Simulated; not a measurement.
# In2Au (Fm-3m): equation of state

Aim: energy against volume of In2Au in PBEsol, for its equilibrium volume and stiffness.

Everything below comes from runs of the program. Logs are shortened: lines on timing, memory, paths and dates and some standing lists are left out, and cuts for length are marked.

### 1 Starting point

The structure is cubic, space group Fm-3m (No. 225). Conventional cell: a = 6.502 Å, b = 6.502 Å, c = 6.502 Å, α = 90.00°, β = 90.00°, γ = 90.00°. Au (site symmetry m-3m) is surrounded by 8 In at 2.82 Å. In (site symmetry -43m) is surrounded by 4 Au at 2.82 Å.

### 2 Single point, PBEsol, 21.53 Å³/atom (volume scaled by 0.94)

input.yaml reads:

```yaml
crystal:
  lattice:
    - [0.0, 3.1846344394, 3.1846344394]
    - [3.1846344394, 0.0, 3.1846344394]
    - [3.1846344394, 3.1846344394, 0.0]
  atoms:
    - { symbol: Au, position: [0.0, 0.0, 0.0] }
    - { symbol: In, position: [0.75, 0.75, 0.75] }
    - { symbol: In, position: [0.25, 0.25, 0.25] }
hamiltonian:
  xc: pbesol
  pseudopotentials: { kind: paw }
kpoints:
  mp_grid: { grid: [7, 7, 7] }
scf:
  occupations: { method: fermi_dirac, width: 0.05 }
output:
  forces: true
  stress: true
  eigenvalues: true
```

Potentials or basis: built-in PAW.

Run with:

```sh
$ dft run input.yaml --threads 2 --pin off --max-ram 5632MiB --backend cpu --events-out ev --progress --plain --runs-dir out
```

Output:

```text
Warning: RAYON_NUM_THREADS=2 ignored (pool sized by the plan → 2); use --threads N
Engine: dft, x86_64-unknown-linux-gnu
Pseudopotentials: kind: paw
Pseudopotential: Au, paw, valence charge 19, recommended cutoff 420 eV (normal), Au.paw
Pseudopotential: In, paw, valence charge 13, recommended cutoff 420 eV (normal), In.paw
Functional definition: PBEsol
  exchange = pbesol_x
  correlation = pbesol_c
Crystal: 3 atoms, lattice volume = 64.596 Å³
Basis set: ecut = 420 eV, 1243 PW (Γ), exchange–correlation on 64×64×64 points (8 copies of the dense FFT grid, shifted against one another)
Bands: 27, of which v1, the nominal top of the filled ones, is band 23 counted from 1 (22 counted from 0)
Symmetry: 48 space group operations
Space group: Fm-3m (ITA 225), of the structure as read, at distance tolerance 4.0e-5 Å
k-points: 20 of 343
Non-local potential: Au, projectors of the file, l = 0: 3, l = 1: 2, l = 2: 2, l = 3: 1
Non-local potential: In, projectors of the file, l = 0: 2, l = 1: 2, l = 2: 2, l = 3: 2
PAW form: soft (Blöchl's): semilocal exchange-correlation on the pseudo side does not see the compensation charge
PAW frozen core: Au, regenerated for the run's functional, and the local potential with it (the file was generated under x = pbe(κ = 0.804, μ = 0.2195149727645171), c = pbe(β = 0.06672455060314922))
PAW frozen core: In, regenerated for the run's functional, and the local potential with it (the file was generated under x = pbe(κ = 0.804, μ = 0.2195149727645171), c = pbe(β = 0.06672455060314922))
PAW one-centre angular grid: Au, 590 points (default); XC on 64 Gauss nodes
PAW one-centre angular grid: In, 590 points (default); XC on 64 Gauss nodes
Initial density: superposition of atomic densities (neutral atoms: chi_scale 0, normalization atom), corrected by the library's trained network
Initial wavefunctions: pseudopotential atomic-orbital guess
Functional: x = pbesol(κ = 0.804, μ = 0.12345679012345678), c = pbesol(β = 0.046)
SCF iter   1: F=—  HF=-24058.559373 eV  |F-HF|=—  |Δ(HF+E_count)|=         —  Δρ=4.39e-3  dr2=1.46e-2  ethr=1.77e-3  ⟨swp⟩=6.1  Hψ=2207  notcnv=0
preconditioner: auto → Kerker (q_TF=auto, 2.569 Å⁻¹)  [metal: Δε(μ)=0.085 eV  Ē_g=14.189 eV  σ=0.050 eV  W_gap=0.40  n_scr=14 (ndim 8)  ℏωp=28.1 eV  f_vac=0.038  D(μ)=0.92/eV (n_scr^D=0)]
SCF iter   2: F=—  HF=-24058.556621 eV  |F-HF|=—  |Δ(HF+E_count)|=   2.75e-3  Δρ=1.72e-3  dr2=2.55e-3  ethr=3.24e-5  ⟨swp⟩=2.5  Hψ=1001  notcnv=0  defer=1
SCF iter   3: F=—  HF=-24058.556232 eV  |F-HF|=—  |Δ(HF+E_count)|=   3.89e-4  Δρ=6.42e-4  dr2=5.72e-4  ethr=5.67e-6  ⟨swp⟩=2.1  Hψ=907  notcnv=0  defer=1
SCF iter   4: F=—  HF=-24058.556264 eV  |F-HF|=—  |Δ(HF+E_count)|=   3.18e-5  Δρ=2.49e-4  dr2=9.55e-5  ethr=1.27e-6  ⟨swp⟩=2.0  Hψ=612  notcnv=0  defer=1
SCF iter   5: F=—  HF=-24058.556299 eV  |F-HF|=—  |Δ(HF+E_count)|=   3.53e-5  Δρ=1.08e-4  dr2=9.70e-6  ethr=2.12e-7  ⟨swp⟩=2.0  Hψ=675  notcnv=0  defer=1
SCF iter   6: F=—  HF=-24058.556304 eV  |F-HF|=—  |Δ(HF+E_count)|=   4.59e-6  Δρ=2.26e-5  dr2=4.83e-7  ethr=2.16e-8  ⟨swp⟩=2.0  Hψ=710  notcnv=0  defer=1
SCF iter   7: F=-24058.556304 eV  HF=-24058.556304 eV  |F-HF|=1.73e-8  |Δ(HF+E_count)|=   2.74e-7  Δρ=6.36e-6  dr2=3.66e-8  ethr=2.22e-10  ⟨swp⟩=6.5  Hψ=2458  notcnv=0
SCF 1 converged in 7 iterations: F = -24058.556304 eV  dr2 = 3.66e-8
SCF converged after 7 iterations
Free energy (F): -24058.556304 eV
Harris-Foulkes:  -24058.556304 eV  (|F-HF|=1.73e-8)
Internal energy: -24058.547484 eV  (E = F + TS)
E sigma→0 (E₀):  -24058.551894 eV
Entropy (-TS):   -0.008820 eV (-2.940 meV/atom)
Fermi energy:    14.006680 eV
--- Per-component energies (eV) ---
  E_band       = -313.629944
  E_kinetic    = 1095.370647
  E_local      = -4509.590656  (includes V_loc(G=0)·N_el)
  E_nonlocal   = 810.914204
  E_hartree    = 1868.110398
  E_xc         = -656.836483
  E_vxc        = -478.832559  (∫ρ·V_xc dr)
  E_paw        = -17732.580276  (= ΣΔE_a)
  E_vpaw       = -967.704807  (= ΣTr[D̂ρ^β])
  E_aug_tail   = 0.001381  (compensation charges beyond the density's cutoff)
  E_ewald      = -4934.717985
  E_core_change = 0.781284  (= ΣΔE_core)
  E_smearing   = -0.008820  (= −TS)
  E_closure    = -0.000000  (closes the sum)
  Σ components = -24058.556304   (vs F -24058.556304, Δ=0.00e0)
--- Forces (eV/Å), atoms counted from 1 ---
  atom   1  Au    -0.00000000     0.00000000     0.00000000
  atom   2  In     0.00000000     0.00000000     0.00000000
  atom   3  In     0.00000000     0.00000000    -0.00000000
  max |Σ_I F_I| component: 3.24e-17 eV/Å
--- Stress (GPa, compression-positive) ---
        6.898877       0.000000       0.000000
        0.000000       6.898877      -0.000000
        0.000000       0.000000       6.898877
  P = ⅓ Tr σ = 6.8989 GPa (68.989 kbar)
--- Band table (eV; the first three rows and the last of 20) ---
  k-point 0: bands = ["-92.8031", "-44.1818", "-44.1818", "-44.1818", "-1.0856", "-1.0856", "-0.9022", "-0.9022", "-0.9022", "-0.5691", "-0.5691", "-0.5691", "-0.3250", "-0.3250", "3.3719", "7.9336", "7.9336", "7.9336", "8.9021", "8.9021", "14.5654", "17.1935", "17.1935", "17.1935", "17.8094", "17.8094", "17.8094"]
  k-point 1: bands = ["-92.8031", "-44.1819", "-44.1818", "-44.1818", "-1.0491", "-1.0491", "-0.9042", "-0.8852", "-0.8852", "-0.5842", "-0.5842", "-0.5747", "-0.3658", "-0.3658", "3.6309", "7.7664", "8.0083", "8.0083", "8.8721", "8.8721", "13.7559", "15.5716", "16.3095", "16.3095", "18.1062", "18.3477", "18.3477"]
  k-point 2: bands = ["-92.8031", "-44.1820", "-44.1818", "-44.1818", "-0.9474", "-0.9474", "-0.8870", "-0.8377", "-0.8377", "-0.6278", "-0.6278", "-0.6124", "-0.4763", "-0.4763", "4.3685", "7.4291", "8.1564", "8.1564", "8.8390", "8.8390", "11.2878", "15.3814", "15.3814", "15.6703", "17.5620", "18.0742", "18.0742"]
  k-point 19: bands = ["-92.8031", "-44.1821", "-44.1820", "-44.1818", "-0.9111", "-0.9082", "-0.8969", "-0.8115", "-0.7218", "-0.7120", "-0.6756", "-0.5988", "-0.5636", "-0.5114", "6.8855", "7.1922", "8.0697", "8.3936", "8.6762", "9.0113", "9.7148", "10.1243", "12.0343", "16.6512", "18.7162", "19.2362", "20.4188"]
```

It took 0.71 s on 2 threads of Intel Xeon 6975P-C (Granite Rapids), shared host; peak memory 0.41 GiB.

What came out:

```
Free energy            : -24058.5563 eV
Pressure               : 6.9 GPa
Band gap on the k mesh : none (metal or under the smearing width)
```

Caveat: the PAW data sets come from PBE, with cores solved anew for the run's functional, which leaves a small shift of forces and pressure.

### 3 Single point, PBEsol, 21.99 Å³/atom (volume scaled by 0.96)

input.yaml, as its differences from that of step 2:

```diff
@@ -2,5 +2,5 @@
   lattice:
-    - [0.0, 3.1846344394, 3.1846344394]
-    - [3.1846344394, 0.0, 3.1846344394]
-    - [3.1846344394, 3.1846344394, 0.0]
+    - [0.0, 3.2070621815, 3.2070621815]
+    - [3.2070621815, 0.0, 3.2070621815]
+    - [3.2070621815, 3.2070621815, 0.0]
   atoms:
```

Potentials or basis: built-in PAW.

Run with:

```sh
$ dft run input.yaml --threads 2 --pin off --max-ram 5632MiB --backend cpu --events-out ev --progress --plain --runs-dir out
```

Run time: 0.7 s. Hardware: 2 threads of Intel Xeon 6975P-C (Granite Rapids), shared host; peak memory 0.42 GiB.

Results (log left out):

* Free energy: -24058.6064 eV
* Pressure: 4.8 GPa
* Band gap on the k mesh: none (metal or under the smearing width)

Caveat: the PAW data sets come from PBE, with cores solved anew for the run's functional, which leaves a small shift of forces and pressure.

### 4 Single point, PBEsol, 22.45 Å³/atom (volume scaled by 0.98)

input.yaml, as its differences from that of step 3:

```diff
@@ -2,5 +2,5 @@
   lattice:
-    - [0.0, 3.2070621815, 3.2070621815]
-    - [3.2070621815, 0.0, 3.2070621815]
-    - [3.2070621815, 3.2070621815, 0.0]
+    - [0.0, 3.2291805506, 3.2291805506]
+    - [3.2291805506, 0.0, 3.2291805506]
+    - [3.2291805506, 3.2291805506, 0.0]
   atoms:
@@ -20 +20,5 @@
   eigenvalues: true
+  write_density: true
+  write_potential: true
+  elf: true
+  volumetric_format: npy
```

Run with:

```sh
$ dft run input.yaml --threads 2 --pin off --max-ram 5632MiB --backend cpu --events-out ev --progress --plain --runs-dir out
```

It took 0.85 s on 2 threads of Intel Xeon 6975P-C (Granite Rapids), shared host; peak memory 0.42 GiB.

Results (log left out):

```
Free energy            : -24058.6399 eV
Pressure               : 3.0 GPa
Band gap on the k mesh : none (metal or under the smearing width)
```

Caveat: the PAW data sets come from PBE, with cores solved anew for the run's functional, which leaves a small shift of forces and pressure.

### 5 Single point, PBEsol, 22.91 Å³/atom

input.yaml, as its differences from that of step 4:

```diff
@@ -2,5 +2,5 @@
   lattice:
-    - [0.0, 3.2291805506, 3.2291805506]
-    - [3.2291805506, 0.0, 3.2291805506]
-    - [3.2291805506, 3.2291805506, 0.0]
+    - [0.0, 3.251, 3.251]
+    - [3.251, 0.0, 3.251]
+    - [3.251, 3.251, 0.0]
   atoms:
@@ -20,5 +20 @@
   eigenvalues: true
-  write_density: true
-  write_potential: true
-  elf: true
-  volumetric_format: npy
```

Run with:

```sh
$ dft run input.yaml --threads 2 --pin off --max-ram 5632MiB --backend cpu --events-out ev --progress --plain --runs-dir out
```

Wall time 0.72 s (2 threads of Intel Xeon 6975P-C (Granite Rapids), shared host); peak memory 0.41 GiB.

It converged, with:

| Item | Value |
| --- | --- |
| Free energy | -24058.6591 eV |
| Pressure | 1.5 GPa |
| Band gap on the k mesh | none (metal or under the smearing width) |

Caveat: the PAW data sets come from PBE, with cores solved anew for the run's functional, which leaves a small shift of forces and pressure.

### 6 Single point, PBEsol, 23.36 Å³/atom (volume scaled by 1.02)

input.yaml, as its differences from that of step 5:

```diff
@@ -2,5 +2,5 @@
   lattice:
-    - [0.0, 3.251, 3.251]
-    - [3.251, 0.0, 3.251]
-    - [3.251, 3.251, 0.0]
+    - [0.0, 3.2725304288, 3.2725304288]
+    - [3.2725304288, 0.0, 3.2725304288]
+    - [3.2725304288, 3.2725304288, 0.0]
   atoms:
```

Potentials or basis: built-in PAW.

Run with:

```sh
$ dft run input.yaml --threads 2 --pin off --max-ram 5632MiB --backend cpu --events-out ev --progress --plain --runs-dir out
```

Wall time 0.74 s (2 threads of Intel Xeon 6975P-C (Granite Rapids), shared host); peak memory 0.42 GiB.

It converged, with:

* Free energy: -24058.6663 eV
* Pressure: 0.2 GPa
* Band gap on the k mesh: none (metal or under the smearing width)

Caveat: the PAW data sets come from PBE, with cores solved anew for the run's functional, which leaves a small shift of forces and pressure.

### 7 Single point, PBEsol, 23.82 Å³/atom (volume scaled by 1.04)

input.yaml, as its differences from that of step 6:

```diff
@@ -2,5 +2,5 @@
   lattice:
-    - [0.0, 3.2725304288, 3.2725304288]
-    - [3.2725304288, 0.0, 3.2725304288]
-    - [3.2725304288, 3.2725304288, 0.0]
+    - [0.0, 3.2937812218, 3.2937812218]
+    - [3.2937812218, 0.0, 3.2937812218]
+    - [3.2937812218, 3.2937812218, 0.0]
   atoms:
@@ -20 +20,5 @@
   eigenvalues: true
+  write_density: true
+  write_potential: true
+  elf: true
+  volumetric_format: npy
```

Potentials or basis: built-in PAW.

Run with:

```sh
$ dft run input.yaml --threads 2 --pin off --max-ram 5632MiB --backend cpu --events-out ev --progress --plain --runs-dir out
```

Output:

```text
Warning: RAYON_NUM_THREADS=2 ignored (pool sized by the plan → 2); use --threads N
[... 7 set-up lines as earlier in the session ...]
[... 45 lines left out ...]
  E_smearing   = -0.012849  (= −TS)
  E_closure    = 0.000000  (closes the sum)
  Σ components = -24058.663116   (vs F -24058.663116, Δ=0.00e0)
--- Forces (eV/Å), atoms counted from 1 ---
  atom   1  Au    -0.00000000     0.00000000     0.00000000
  atom   2  In     0.00000000    -0.00000000     0.00000000
  atom   3  In     0.00000000     0.00000000    -0.00000000
  max |Σ_I F_I| component: 1.11e-16 eV/Å
--- Stress (GPa, compression-positive) ---
       -0.945678       0.000000      -0.000000
       -0.000000      -0.945678       0.000000
       -0.000000       0.000000      -0.945678
  P = ⅓ Tr σ = -0.9457 GPa (-9.457 kbar)
--- Band table (eV; the first three rows and the last of 20) ---
  k-point 0: bands = ["-94.1879", "-45.5590", "-45.5590", "-45.5590", "-2.6138", "-2.6138", "-2.4745", "-2.4745", "-2.4745", "-2.2225", "-2.2225", "-2.2225", "-2.0407", "-2.0407", "2.3947", "6.6954", "6.6954", "6.6954", "7.5139", "7.5139", "12.2261", "15.1358", "15.1358", "15.1358", "15.7980", "15.7980", "15.7980"]
  k-point 1: bands = ["-94.1879", "-45.5591", "-45.5590", "-45.5590", "-2.5862", "-2.5862", "-2.4735", "-2.4614", "-2.4614", "-2.2337", "-2.2337", "-2.2281", "-2.0710", "-2.0710", "2.6310", "6.5360", "6.7568", "6.7568", "7.4914", "7.4914", "11.6863", "13.4639", "14.3753", "14.3753", "15.8416", "16.2538", "16.2538"]
  k-point 2: bands = ["-94.1879", "-45.5591", "-45.5590", "-45.5590", "-2.5092", "-2.5092", "-2.4567", "-2.4247", "-2.4247", "-2.2663", "-2.2663", "-2.2573", "-2.1536", "-2.1536", "3.3062", "6.2070", "6.8791", "6.8791", "7.4683", "7.4683", "9.5953", "13.3942", "13.5503", "13.5503", "15.4650", "16.0079", "16.0079"]
  k-point 19: bands = ["-94.1879", "-45.5592", "-45.5591", "-45.5590", "-2.4811", "-2.4759", "-2.4673", "-2.4037", "-2.3389", "-2.3294", "-2.2983", "-2.2485", "-2.2152", "-2.1783", "5.6217", "5.8791", "6.8283", "7.1001", "7.3091", "7.6069", "8.1956", "8.5987", "10.4847", "14.5386", "16.4630", "17.0865", "18.3635"]
```

Wall time 0.92 s (2 threads of Intel Xeon 6975P-C (Granite Rapids), shared host); peak memory 0.42 GiB.

What came out:

```
Free energy            : -24058.6631 eV
Pressure               : -0.9 GPa
Band gap on the k mesh : none (metal or under the smearing width)
```

Caveat: the PAW data sets come from PBE, with cores solved anew for the run's functional, which leaves a small shift of forces and pressure.

### 8 Single point, PBEsol, 24.28 Å³/atom (volume scaled by 1.06)

input.yaml, as its differences from that of step 7:

```diff
@@ -2,5 +2,5 @@
   lattice:
-    - [0.0, 3.2937812218, 3.2937812218]
-    - [3.2937812218, 0.0, 3.2937812218]
-    - [3.2937812218, 3.2937812218, 0.0]
+    - [0.0, 3.3147612857, 3.3147612857]
+    - [3.3147612857, 0.0, 3.3147612857]
+    - [3.3147612857, 3.3147612857, 0.0]
   atoms:
@@ -20,5 +20 @@
   eigenvalues: true
-  write_density: true
-  write_potential: true
-  elf: true
-  volumetric_format: npy
```

Run with:

```sh
$ dft run input.yaml --threads 2 --pin off --max-ram 5632MiB --backend cpu --events-out ev --progress --plain --runs-dir out
```

Wall time 0.71 s (2 threads of Intel Xeon 6975P-C (Granite Rapids), shared host); peak memory 0.42 GiB.

Results (log left out):

| Item | Value |
| --- | --- |
| Free energy | -24058.6503 eV |
| Pressure | -2.0 GPa |
| Band gap on the k mesh | none (metal or under the smearing width) |

Caveat: the PAW data sets come from PBE, with cores solved anew for the run's functional, which leaves a small shift of forces and pressure.

### 9 Equation of state, PBEsol

Potentials or basis: built-in PAW.

No new run: the results of the series are fitted here.

What came out:

| Property | Result |
| --- | --- |
| Equilibrium volume | 23.43 Å³/atom |
| Bulk modulus | 61 GPa |
| Pressure derivative of the bulk modulus | 6.7 (rough: it moves with the points fitted) |

Energy against volume, from the lowest point:
| volume (Å³/atom) | energy (meV/atom) |
| --- | --- |
| 21.532 | 36.66 |
| 21.990 | 19.97 |
| 22.448 | 8.79 |
| 22.907 | 2.40 |
| 23.365 | 0.00 |
| 23.823 | 1.06 |
| 24.281 | 5.32 |

The run has no spin-orbit coupling, so splittings on Au are missing. Zero-point motion and thermal expansion aren't in these numbers.
